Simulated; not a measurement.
# V2O3 (R-3c): which magnetic order lies lowest, part 2 of 3

Which of a few magnetic orders of V2O3 (R-3c) is lowest at one geometry?

DFT r²SCAN, scalar-relativistic, plane waves, PAW.

## Step 3: Antiferromagnetic, in the cell as typed

The input, input.yaml:

```yaml
crystal:
  lattice:
    - [2.4861903495, 1.4354026675, 4.6723355882]
    - [-2.4861903495, 1.4354026675, 4.6723355882]
    - [0.0, -2.8708053351, 4.6723355882]
  atoms:
    - { symbol: V, position: [0.3475006956, 0.3475006956, 0.3475006956], spin: 2.0 }
    - { symbol: V, position: [0.1524993044, 0.1524993044, 0.1524993044], spin: 2.0 }
    - { symbol: V, position: [0.6524993044, 0.6524993044, 0.6524993044], spin: -2.0 }
    - { symbol: V, position: [0.8475006956, 0.8475006956, 0.8475006956], spin: -2.0 }
    - { symbol: O, position: [0.561465417, 0.938534583, 0.25] }
    - { symbol: O, position: [0.25, 0.561465417, 0.938534583] }
    - { symbol: O, position: [0.938534583, 0.25, 0.561465417] }
    - { symbol: O, position: [0.438534583, 0.061465417, 0.75] }
    - { symbol: O, position: [0.75, 0.438534583, 0.061465417] }
    - { symbol: O, position: [0.061465417, 0.75, 0.438534583] }
basis:
  ecutwfc: 500
  ecutrho_ratio: 4
kpoints:
  mp_grid: { grid: [6, 6, 6] }
hamiltonian:
  xc: r2scan
scf:
  occupations: { method: gaussian, width: 0.05 }
  lower_state_search: "off"
output:
  forces: true
  stress: true
  eigenvalues: true
  populations: true
magnetization:
  spin_polarized: true
```

Run with:

```sh
dft run input.yaml --threads 4 --pin off --max-ram 10240MiB --backend cpu --events-out ev --progress --plain --runs-dir out
```

The program printed:

```text
Warning: RAYON_NUM_THREADS=4 ignored (pool sized by the plan → 4); use --threads N
Engine: dft, aarch64-unknown-linux-gnu
Pseudopotentials: kind: paw
Pseudopotential: V, paw, valence charge 13, recommended cutoff 500 eV (meta_gga), V.paw
Pseudopotential: O, paw, valence charge 6, recommended cutoff 500 eV (meta_gga), O.paw
Functional definition: r2SCAN
  parameter k0 = 0.174
  parameter k1 = 0.065
  parameter a1 = 4.9479
  exchange = r2scan_x(k0 = k0, k1 = k1, a1 = a1)
  correlation = r2scan_c
Crystal: 10 atoms, lattice volume = 100.045 Å³
Basis set: ecut = 500 eV, 2537 PW (Γ), exchange–correlation on 160×160×160 points (64 copies of the dense FFT grid, shifted against one another)
Bands: 58, of which v1, the nominal top of the filled ones, is band 44 counted from 1 (43 counted from 0)
Symmetry: 6 space group operations
Space group: R32 (ITA 155), of the structure as read, at distance tolerance 4.6e-5 Å
Magnetic group: BNS 167.106 (UNI 1336), of the structure as read, at distance tolerance 4.6e-5 Å
k-points: 32 of 216 (time reversal used)
Non-local potential: V, projectors of the file, l = 0: 3, l = 1: 2, l = 2: 3, l = 3: 1
Non-local potential: O, projectors of the file, l = 0: 2, l = 1: 2, l = 2: 1
PAW form: soft (Blöchl's): semilocal exchange-correlation on the pseudo side does not see the compensation charge
PAW frozen core: V, regenerated for the run's functional (the file was generated under x = pbe(κ = 0.804, μ = 0.2195149727645171), c = pbe(β = 0.06672455060314922))
PAW frozen core: O, regenerated for the run's functional (the file was generated under x = pbe(κ = 0.804, μ = 0.2195149727645171), c = pbe(β = 0.06672455060314922))
PAW one-centre angular grid: V, 590 points (default); XC on 160 Gauss nodes
PAW one-centre angular grid: O, 302 points (default); XC on 160 Gauss nodes
Initial density: superposition of atomic densities (chi_scale 0.1, normalization cell, long waves kept (reshape's long-wave potential 0.00 eV rms))
Starting moments: Σ|m| = 8 μB on 4 of 10 sites
Starting magnetic order: antiferromagnet; an inversion exchanges its spin sublattices: spin-degenerate at every k-point
Initial wavefunctions: pseudopotential atomic-orbital guess
Functional: x = r2scan, c = r2scan; τ floored in thin density (d = 2e-4 eV/Å³)
SCF iter   1: F=-15086.974796 eV  HF=-15088.089468 eV  |F-HF|=1.11e0  |Δ(HF+E_count)|=         —  Δρ=4.63e-2 (↑4.63e-2 ↓4.63e-2)  dr2=5.63e0  dr2_τ=1.79e-1  dr2_m=5.58e-1  M=0.000 μB ∫|m|=7.387 μB  β_m=0.30  ethr=3.10e-3  ⟨swp⟩=6.0  Hψ=12546  notcnv=0  defer=79
preconditioner: auto → Kerker (q_TF=auto, 2.671 Å⁻¹)  [metal: Δε(μ)=0.001 eV  Ē_g=9.731 eV  σ=0.050 eV  W_gap=0.02  n_scr=26 (ndim 8)  ℏωp=27.8 eV  f_vac=0.000  D(μ)=21.93/eV (n_scr^D=416)]
spin=Collinear: Kerker preconditioning applied to the charge; magnetization (m = ρ↑ − ρ↓) channel mixes plain (no charge-response kernel on spin).
SCF iter   2: F=-15089.636709 eV  HF=-15088.984840 eV  |F-HF|=6.52e-1  |Δ(HF+E_count)|=   8.95e-1  Δρ=3.08e-2 (↑3.08e-2 ↓3.08e-2)  dr2=2.00e0  dr2_τ=4.66e-2  dr2_m=3.83e-1  M=-0.000 μB ∫|m|=7.285 μB  β_m=0.30  ethr=3.10e-3  ⟨swp⟩=2.0  Hψ=5313  notcnv=0  defer=374  κ⁻¹=1.0e0(r=1)
SCF iter   3: F=-15090.076130 eV  HF=-15089.630553 eV  |F-HF|=4.46e-1  |Δ(HF+E_count)|=   6.46e-1  Δρ=2.25e-2 (↑2.25e-2 ↓2.25e-2)  dr2=9.76e-1  dr2_τ=2.16e-2  dr2_m=2.43e-1  M=0.001 μB ∫|m|=7.258 μB  β_m=0.30  ethr=2.27e-3  ⟨swp⟩=2.0  Hψ=4296  notcnv=0  defer=374  κ⁻¹=4.4e-2(r=2)
SCF iter   4: F=-15090.289443 eV  HF=-15089.963315 eV  |F-HF|=3.26e-1  |Δ(HF+E_count)|=   3.33e-1  Δρ=1.41e-2 (↑1.41e-2 ↓1.38e-2)  dr2=1.18e-1  dr2_τ=9.44e-3  dr2_m=1.49e-1  M=-0.022 μB ∫|m|=7.213 μB  β_m=0.30  ethr=1.11e-3  ⟨swp⟩=2.9  Hψ=6326  notcnv=0  defer=374  κ⁻¹=5.1e-4(r=3)
SCF iter   5: F=-15090.228408 eV  HF=-15090.155249 eV  |F-HF|=7.32e-2  |Δ(HF+E_count)|=   1.92e-1  Δρ=1.35e-2 (↑1.03e-2 ↓1.35e-2)  dr2=1.55e-1  dr2_τ=5.74e-3  dr2_m=1.05e-1  M=0.317 μB ∫|m|=7.242 μB  β_m=0.30  ethr=1.34e-4  ⟨swp⟩=3.0  Hψ=7761  notcnv=0  defer=384  κ⁻¹=5.0e-4(r=4)
SCF iter   6: F=-15090.350223 eV  HF=-15090.255034 eV  |F-HF|=9.52e-2  |Δ(HF+E_count)|=   9.98e-2  Δρ=8.70e-3 (↑8.09e-3 ↓8.70e-3)  dr2=4.03e-2  dr2_τ=2.49e-3  dr2_m=5.35e-2  M=0.183 μB ∫|m|=7.259 μB  β_m=1.00  ethr=1.34e-4  ⟨swp⟩=2.3  Hψ=4550  notcnv=0  defer=384  κ⁻¹=2.0e-4(r=5)
SCF iter   7: F=-15090.403963 eV  HF=-15090.366367 eV  |F-HF|=3.76e-2  |Δ(HF+E_count)|=   1.11e-1  Δρ=4.29e-3 (↑4.29e-3 ↓3.79e-3)  dr2=1.91e-2  dr2_τ=5.13e-4  dr2_m=6.13e-3  M=0.115 μB ∫|m|=7.328 μB  β_m=1.00  ethr=4.58e-5  ⟨swp⟩=2.3  Hψ=6939  notcnv=0  defer=384  κ⁻¹=3.1e-5(r=6)
SCF iter   8: F=-15090.389534 eV  HF=-15090.386123 eV  |F-HF|=3.41e-3  |Δ(HF+E_count)|=   1.98e-2  Δρ=3.58e-3 (↑3.58e-3 ↓3.49e-3)  dr2=4.04e-2  dr2_τ=4.30e-4  dr2_m=2.47e-3  M=0.203 μB ∫|m|=7.331 μB  β_m=0.30  ethr=2.18e-5  ⟨swp⟩=2.1  Hψ=6870  notcnv=0  defer=381  κ⁻¹=2.3e-5(r=7)
SCF iter   9: F=-15090.418566 eV  HF=-15090.402935 eV  |F-HF|=1.56e-2  |Δ(HF+E_count)|=   1.68e-2  Δρ=2.86e-3 (↑2.86e-3 ↓2.36e-3)  dr2=6.80e-3  dr2_τ=3.68e-4  dr2_m=3.63e-3  M=0.009 μB ∫|m|=7.319 μB  β_m=0.30  ethr=2.18e-5  ⟨swp⟩=2.6  Hψ=6642  notcnv=0  defer=383  κ⁻¹=1.0e-5(r=8)
SCF iter  10: F=-15090.426556 eV  HF=-15090.413924 eV  |F-HF|=1.26e-2  |Δ(HF+E_count)|=   1.10e-2  Δρ=1.77e-3 (↑1.34e-3 ↓1.77e-3)  dr2=1.11e-3  dr2_τ=8.30e-5  dr2_m=1.86e-3  M=0.047 μB ∫|m|=7.331 μB  β_m=0.30  ethr=7.72e-6  ⟨swp⟩=2.1  Hψ=5278  notcnv=0  defer=380  κ⁻¹=1.3e-5(r=8)
[... 2 lines left out ...]
spin-set hold released at iteration 11 (site moments contracting): the magnetisation degrees of freedom join the quasi-Newton model from the next iteration; the mixer history was flushed
[... 1 line left out ...]
SCF iter  13: F=-15090.431660 eV  HF=-15090.427411 eV  |F-HF|=4.25e-3  |Δ(HF+E_count)|=   4.67e-4  Δρ=2.17e-3 (↑1.61e-3 ↓2.17e-3)  dr2=3.66e-3  dr2_τ=7.43e-5  dr2_m=1.87e-3  M=-0.010 μB ∫|m|=7.334 μB  β_m=0.43  ethr=1.26e-6  ⟨swp⟩=1.0  Hψ=3617  notcnv=0  defer=372  κ⁻¹=1.7e-3(r=2)
SCF iter  14: F=-15090.438316 eV  HF=-15090.436995 eV  |F-HF|=1.32e-3  |Δ(HF+E_count)|=   9.58e-3  Δρ=1.25e-3 (↑1.11e-3 ↓1.25e-3)  dr2=9.52e-4  dr2_τ=2.47e-5  dr2_m=5.54e-4  M=-0.001 μB ∫|m|=7.332 μB  β_m=0.33  ethr=1.26e-6  ⟨swp⟩=2.1  Hψ=6905  notcnv=0  defer=372  κ⁻¹=2.2e-4(r=3)
SCF iter  15: F=-15090.440668 eV  HF=-15090.440209 eV  |F-HF|=4.59e-4  |Δ(HF+E_count)|=   3.21e-3  Δρ=7.44e-4 (↑7.44e-4 ↓7.16e-4)  dr2=4.79e-4  dr2_τ=1.01e-5  dr2_m=1.40e-4  M=-0.001 μB ∫|m|=7.329 μB  β_m=0.35  ethr=1.08e-6  ⟨swp⟩=2.0  Hψ=6552  notcnv=0  defer=370  κ⁻¹=6.4e-5(r=4)
SCF iter  16: F=-15090.441458 eV  HF=-15090.441332 eV  |F-HF|=1.25e-4  |Δ(HF+E_count)|=   1.12e-3  Δρ=3.65e-4 (↑3.59e-4 ↓3.65e-4)  dr2=1.71e-4  dr2_τ=3.37e-6  dr2_m=3.87e-5  M=0.001 μB ∫|m|=7.327 μB  β_m=0.51  ethr=5.45e-7  ⟨swp⟩=2.0  Hψ=6446  notcnv=0  defer=370  κ⁻¹=4.1e-5(r=5)
SCF iter  17: F=-15090.441548 eV  HF=-15090.441436 eV  |F-HF|=1.12e-4  |Δ(HF+E_count)|=   1.04e-4  Δρ=1.70e-4 (↑1.33e-4 ↓1.70e-4)  dr2=2.15e-5  dr2_τ=6.21e-7  dr2_m=1.09e-5  M=0.000 μB ∫|m|=7.327 μB  β_m=1.20  ethr=1.94e-7  ⟨swp⟩=2.5  Hψ=6403  notcnv=0  defer=370  κ⁻¹=3.6e-5(r=6)
SCF iter  18: F=-15090.441571 eV  HF=-15090.441569 eV  |F-HF|=2.37e-6  |Δ(HF+E_count)|=   1.32e-4  Δρ=7.86e-5 (↑7.86e-5 ↓7.43e-5)  dr2=1.53e-5  dr2_τ=2.42e-7  dr2_m=2.12e-6  M=-0.002 μB ∫|m|=7.327 μB  β_m=0.77  ethr=2.44e-8  ⟨swp⟩=2.0  Hψ=6514  notcnv=0  defer=381  κ⁻¹=3.5e-5(r=7)
SCF iter  19: F=-15090.441583 eV  HF=-15090.441581 eV  |F-HF|=1.49e-6  |Δ(HF+E_count)|=   1.25e-5  Δρ=4.19e-5 (↑3.87e-5 ↓4.19e-5)  dr2=3.71e-6  dr2_τ=7.14e-8  dr2_m=5.48e-7  M=-0.001 μB ∫|m|=7.327 μB  β_m=1.20  ethr=1.74e-8  ⟨swp⟩=2.3  Hψ=4449  notcnv=0  defer=381  κ⁻¹=1.8e-5(r=8)
SCF iter  20: F=-15090.441584 eV  HF=-15090.441585 eV  |F-HF|=1.30e-7  |Δ(HF+E_count)|=   3.50e-6  Δρ=3.17e-5 (↑2.16e-5 ↓3.17e-5)  dr2=1.56e-6  dr2_τ=2.37e-8  dr2_m=2.87e-7  M=0.000 μB ∫|m|=7.327 μB  β_m=0.69  ethr=4.22e-9  ⟨swp⟩=2.0  Hψ=6187  notcnv=0  defer=381  κ⁻¹=2.8e-5(r=8)
SCF iter  21: F=-15090.441585 eV  HF=-15090.441585 eV  |F-HF|=2.67e-8  |Δ(HF+E_count)|=   1.27e-7  Δρ=2.31e-5 (↑1.83e-5 ↓2.31e-5)  dr2=9.65e-7  dr2_τ=1.51e-8  dr2_m=1.95e-7  M=0.000 μB ∫|m|=7.327 μB  β_m=0.44  ethr=1.78e-9  ⟨swp⟩=1.9  Hψ=3939  notcnv=0  defer=381  κ⁻¹=1.2e-5(r=8)
SCF iter  22: F=-15090.441586 eV  HF=-15090.441586 eV  |F-HF|=8.02e-8  |Δ(HF+E_count)|=   1.14e-6  Δρ=8.27e-6 (↑6.15e-6 ↓8.27e-6)  dr2=8.40e-8  dr2_τ=1.87e-9  dr2_m=2.36e-8  M=0.000 μB ∫|m|=7.327 μB  ethr=1.14e-10  ⟨swp⟩=8.2  Hψ=16464  notcnv=0
SCF 1 converged in 22 iterations: F = -15090.441586 eV  dr2 = 8.40e-8
this state was not tested for a lower state beside it, because the mixer in use, unlike msr1, does not test its closes by its own steps (another_mixer; see scf.mixing.algorithm and scf.lower_state_search)
SCF converged after 22 iterations
Magnetization: 0.0001 μB (44.0000 up, 44.0000 down)
Absolute magnetization: 7.3280 μB (∫|ρ↑−ρ↓|, with the PAW one-centre terms)
Spin contamination: 3.4997 ħ² per cell (⟨S²⟩ above its minimum at these occupations)
Per-site moments (μB) at R_I (Å): [(1.39346999024234, 0.8124420579418459), (1.3934699902423398, 0.8124420579418463), (-1.393439402180858, 0.8124420579418462), (-1.3934394021808576, 0.8124420579418462), (0.007302211379993352, 0.8124420579418462), (0.007302211379993429, 0.8124420579418462), (0.007302211379993495, 0.8124420579418462), (-0.00731035480551481, 0.8124420579418461), (-0.007310354805514801, 0.8124420579418461), (-0.0073103548055147025, 0.8124420579418459)]
Free energy (F): -15090.441586 eV
Harris-Foulkes:  -15090.441586 eV  (|F-HF|=8.02e-8)
Internal energy: -15090.429293 eV  (E = F + TS)
E sigma→0 (E₀):  -15090.435439 eV
Entropy (-TS):   -0.012293 eV (-1.229 meV/atom)
Fermi energy:    12.514097 eV
--- Per-component energies (eV) ---
  E_band       = -828.398930
  E_kinetic    = 2400.495321
  E_local      = -6140.647578  (includes V_loc(G=0)·N_el)
  E_nonlocal   = 106.893757
  E_hartree    = 2562.910135
  E_xc         = -946.582668
  E_vxc        = -1368.322835  (∫ρ·V_xc dr)
  E_paw        = -5448.495995  (= ΣΔE_a)
  E_vpaw       = -1041.331363  (= ΣTr[D̂ρ^β])
  E_aug_tail   = 0.006868  (compensation charges beyond the density's cutoff)
  E_vtau       = 88.688809  (kinetic-family band-sum trace: ∫τ·v_τ [+ j·A + Jᵃ·Aᵃ] dr)
  E_ewald      = -7623.754365
  E_core_change = -1.254769  (= ΣΔE_core)
  E_smearing   = -0.012293  (= −TS)
  E_closure    = -0.000000  (closes the sum)
  Σ components = -15090.441586   (vs F -15090.441586, Δ=0.00e0)
--- Forces (eV/Å), atoms counted from 1 ---
  atom   1  V      0.00000000    -0.00000000     0.05547934
  atom   2  V      0.00000000     0.00000000    -0.05547934
  atom   3  V     -0.00000000     0.00000000    -0.05579165
  atom   4  V     -0.00000000    -0.00000000     0.05579165
  atom   5  O      0.01177053     0.00000000     0.00000000
  atom   6  O     -0.00588526     0.01019357     0.00000000
  atom   7  O     -0.00588526    -0.01019357    -0.00000000
  atom   8  O     -0.01173874     0.00000000     0.00000000
  atom   9  O      0.00586937    -0.01016604    -0.00000000
  atom  10  O      0.00586937     0.01016604     0.00000000
  max |Σ_I F_I| component: 6.65e-18 eV/Å
--- Stress (GPa, compression-positive) ---
       -2.013240       0.000000       0.000000
        0.000000      -2.013240       0.000000
        0.000000       0.000000      -2.253200
  P = ⅓ Tr σ = -2.0932 GPa (-20.932 kbar)
--- Band table (eV; the first three rows and the last of 64) ---
[... 4 lines left out ...]
--- Löwdin populations: 10 sites ---
  site symbol       q [e]    m [muB]
     0      V     11.7239     1.8032
     1      V     11.7239     1.8032
     2      V     11.7238    -1.8032
     3      V     11.7238    -1.8032
     4      O      6.7964     0.0152
     5      O      6.7964     0.0152
     6      O      6.7964     0.0152
     7      O      6.7964    -0.0152
     8      O      6.7964    -0.0152
     9      O      6.7964    -0.0152
  spilling = 0.003707 (of n_electrons = 88.000000)
```

It took 41 s on 4 threads of Arm Neoverse V2, shared host; peak memory 0.87 GiB.

Read off: volume 10.004 Å³/atom, pressure -2.09 GPa, metallic, moments in the atoms' spheres V 1.39, -1.39 μB.

In this order, neighbours among magnetic atoms: 1 of 4 parallel, 3 of 9 parallel (shell by shell, nearest first).

[end of part 2 of 3]
